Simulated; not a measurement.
# GeSe (Fm-3m): single point with PBE

Aim: the single point of GeSe with PBE.

All numbers are computed with an electronic-structure code; they aren't measurements. Logs are shortened: lines on timing, memory, paths and dates and some standing lists are left out, and cuts for length are marked.

## (1) The crystal as given

It takes space group Fm-3m (No. 225, cubic). Conventional cell: a = 5.617 Å, b = 5.617 Å, c = 5.617 Å, α = 90.00°, β = 90.00°, γ = 90.00°. Se (site symmetry m-3m) is surrounded by 6 Ge at 2.81 Å. Around Ge (site symmetry m-3m) lie 6 Se at 2.81 Å.

Measurements of this composition are mostly on another form, of space group No. 62.

## (2) Single point, PBE

The input, input.yaml:

```yaml
crystal:
  lattice:
    - [0.0, 2.8084536552, 2.8084536552]
    - [2.8084536552, 0.0, 2.8084536552]
    - [2.8084536552, 2.8084536552, 0.0]
  atoms:
    - { symbol: Se, position: [0.5, 0.5, 0.5] }
    - { symbol: Ge, position: [0.0, 0.0, 0.0] }
hamiltonian:
  xc: pbe
  pseudopotentials: { kind: paw }
kpoints:
  mp_grid: { grid: [8, 8, 8] }
scf:
  occupations: { method: gaussian, width: 0.012 }
output:
  forces: true
  stress: true
  eigenvalues: true
```

Potentials or basis: built-in PAW.

Launch:

```
$ dft run input.yaml --threads 2 --pin off --max-ram 5632MiB --backend cpu --events-out ev --progress --plain --runs-dir out
```

Output:

```text
Warning: RAYON_NUM_THREADS=2 ignored (pool sized by the plan → 2); use --threads N
Engine: dft, x86_64-unknown-linux-gnu
Pseudopotentials: kind: paw
Pseudopotential: Se, paw, valence charge 16, recommended cutoff 420 eV (normal), Se.paw
Pseudopotential: Ge, paw, valence charge 14, recommended cutoff 420 eV (normal), Ge.paw
Functional definition: PBE
  parameter kappa = 0.804
  parameter beta = 0.06672455060314922
  exchange = pbe_x(kappa = kappa, mu = beta*pi^2/3)
  correlation = pbe_c(beta = beta)
Crystal: 2 atoms, lattice volume = 44.303 Å³
Basis set: ecut = 420 eV, 893 PW (Γ), exchange–correlation on 54×54×54 points (8 copies of the dense FFT grid, shifted against one another)
Bands: 19, of which v1, the nominal top of the filled ones, is band 15 counted from 1 (14 counted from 0)
Symmetry: 48 space group operations
Space group: Fm-3m (ITA 225), of the structure as read, at distance tolerance 3.5e-5 Å
k-points: 29 of 512
Non-local potential: Se, projectors of the file, l = 0: 2, l = 1: 2, l = 2: 3, l = 3: 1
Non-local potential: Ge, projectors of the file, l = 0: 2, l = 1: 2, l = 2: 3, l = 3: 1
PAW form: soft (Blöchl's): semilocal exchange-correlation on the pseudo side does not see the compensation charge
PAW one-centre angular grid: Se, 590 points (default); XC on 64 Gauss nodes
PAW one-centre angular grid: Ge, 590 points (default); XC on 64 Gauss nodes
Initial density: superposition of atomic densities (neutral atoms: chi_scale 0, normalization atom), corrected by the library's trained network
Initial wavefunctions: pseudopotential atomic-orbital guess
Functional: x = pbe(κ = 0.804, μ = 0.2195149727645171), c = pbe(β = 0.06672455060314922)
SCF iter   1: F=—  HF=-9764.486245 eV  |F-HF|=—  |Δ(HF+E_count)|=         —  Δρ=1.83e-3  dr2=2.28e-3  ethr=1.77e-3  ⟨swp⟩=6.0  Hψ=2429  notcnv=0
preconditioner: auto → none  [insulator: Δε(μ)=0.129 eV  Ē_g=10.141 eV  σ=0.012 eV  W_gap=1.00  n_scr=14 (ndim 8)  ℏωp=17.6 eV  f_vac=0.007  D(μ)=0.00/eV (n_scr^D=0)  ε∞_Penn≈4.0]
SCF iter   2: F=—  HF=-9764.485765 eV  |F-HF|=—  |Δ(HF+E_count)|=   4.80e-4  Δρ=8.56e-4  dr2=4.46e-4  ethr=7.61e-6  ⟨swp⟩=2.6  Hψ=1257  notcnv=0
SCF iter   3: F=—  HF=-9764.485727 eV  |F-HF|=—  |Δ(HF+E_count)|=   3.81e-5  Δρ=3.17e-4  dr2=4.62e-5  ethr=1.49e-6  ⟨swp⟩=2.0  Hψ=960  notcnv=0
SCF iter   4: F=—  HF=-9764.485713 eV  |F-HF|=—  |Δ(HF+E_count)|=   1.37e-5  Δρ=8.67e-5  dr2=3.14e-6  ethr=1.54e-7  ⟨swp⟩=2.0  Hψ=844  notcnv=0
iter 5 did not close the SCF: its close was put off for the readings that it lacked (scf_convergence_deferred on its scf_iter line)
SCF iter   5: F=-9764.485713 eV  HF=-9764.485713 eV  |F-HF|=1.38e-7  |Δ(HF+E_count)|=   1.51e-7  Δρ=2.08e-5  dr2=7.77e-8  ethr=1.05e-8  ⟨swp⟩=2.0  Hψ=986  notcnv=0
SCF iter   6: F=-9764.485713 eV  HF=-9764.485713 eV  |F-HF|=1.75e-8  |Δ(HF+E_count)|=   1.65e-7  Δρ=5.95e-6  dr2=7.02e-9  ethr=2.59e-10  ⟨swp⟩=2.0  Hψ=1936  notcnv=0
SCF 1 converged in 6 iterations: F = -9764.485713 eV  dr2 = 7.02e-9
SCF converged after 6 iterations
Free energy (F): -9764.485713 eV
Harris-Foulkes:  -9764.485713 eV  (|F-HF|=1.75e-8)
Internal energy: -9764.485713 eV  (E = F + TS)
E sigma→0 (E₀):  -9764.485713 eV
Fermi energy:    9.781790 eV
--- Per-component energies (eV) ---
  E_band       = -504.167442
  E_kinetic    = 227.436119
  E_local      = -4541.452380  (includes V_loc(G=0)·N_el)
  E_nonlocal   = -182.105459
  E_hartree    = 2118.931324
  E_xc         = -179.637259
  E_vxc        = -162.360895  (∫ρ·V_xc dr)
  E_paw        = -3925.502284  (= ΣΔE_a)
  E_vpaw       = -83.553392  (= ΣTr[D̂ρ^β])
  E_aug_tail   = -0.000200  (compensation charges beyond the density's cutoff)
  E_ewald      = -3282.155575
  E_smearing   = -0.000000  (= −TS)
  E_closure    = -0.000000  (closes the sum)
  Σ components = -9764.485713   (vs F -9764.485713, Δ=0.00e0)
--- Forces (eV/Å), atoms counted from 1 ---
  atom   1  Se     0.00000000    -0.00000000     0.00000000
  atom   2  Ge    -0.00000000     0.00000000    -0.00000000
  max |Σ_I F_I| component: 1.27e-29 eV/Å
--- Stress (GPa, compression-positive) ---
        1.439093      -0.000000       0.000000
       -0.000000       1.439093      -0.000000
        0.000000      -0.000000       1.439093
  P = ⅓ Tr σ = 1.4391 GPa (14.391 kbar)
--- Band table (eV; the first three rows and the last of 29) ---
  k-point 0: bands = ["-38.3865", "-38.3865", "-38.3848", "-38.3848", "-38.3848", "-15.4742", "-15.4742", "-15.4722", "-15.4722", "-15.4722", "-5.2371", "4.1941", "7.3601", "7.3601", "7.3601", "13.7638", "13.7638", "13.7638", "15.6761"]
  k-point 1: bands = ["-38.3865", "-38.3865", "-38.3848", "-38.3848", "-38.3848", "-15.4746", "-15.4746", "-15.4720", "-15.4716", "-15.4716", "-5.0830", "3.4489", "7.3696", "7.3696", "7.8460", "12.9635", "12.9635", "13.0059", "15.6900"]
  k-point 2: bands = ["-38.3865", "-38.3865", "-38.3848", "-38.3847", "-38.3847", "-15.4757", "-15.4757", "-15.4717", "-15.4699", "-15.4699", "-4.6515", "2.0355", "7.4221", "7.4221", "8.5716", "11.6798", "11.6798", "11.7308", "16.2183"]
  k-point 28: bands = ["-38.3866", "-38.3864", "-38.3847", "-38.3847", "-38.3844", "-15.4813", "-15.4740", "-15.4701", "-15.4701", "-15.4652", "-3.3418", "1.3239", "4.1808", "4.1808", "8.7443", "10.8017", "15.2097", "15.2097", "16.9237"]
```

Run time: 0.5 s. Hardware: 2 threads of Intel Xeon 6975P-C (Granite Rapids), shared host; peak memory 0.38 GiB.

What came out:

* Free energy: -9764.4857 eV
* Pressure: 1.4 GPa
* Band gap on the k mesh: 0.14 eV, direct

Levels at points of the mesh, in eV from the valence-band top:
| k point | band 11 | band 12 | band 13 | band 14 | band 15 | band 16 | band 17 | band 18 | band 19 |
| --- | --- | --- | --- | --- | --- | --- | --- | --- | --- |
| (0.00, 0.00, 0.00) | -14.95 | -5.52 | -2.35 | -2.35 | -2.35 | 4.05 | 4.05 | 4.05 | 5.96 |
| (0.00, 0.00, -0.50) | -13.47 | -9.56 | -2.11 | -2.11 | 0.00 | 0.14 | 0.60 | 0.60 | 9.37 |
| (0.00, -0.50, -0.50) | -13.16 | -7.37 | -6.43 | -4.21 | -4.21 | 2.79 | 5.60 | 5.60 | 6.92 |
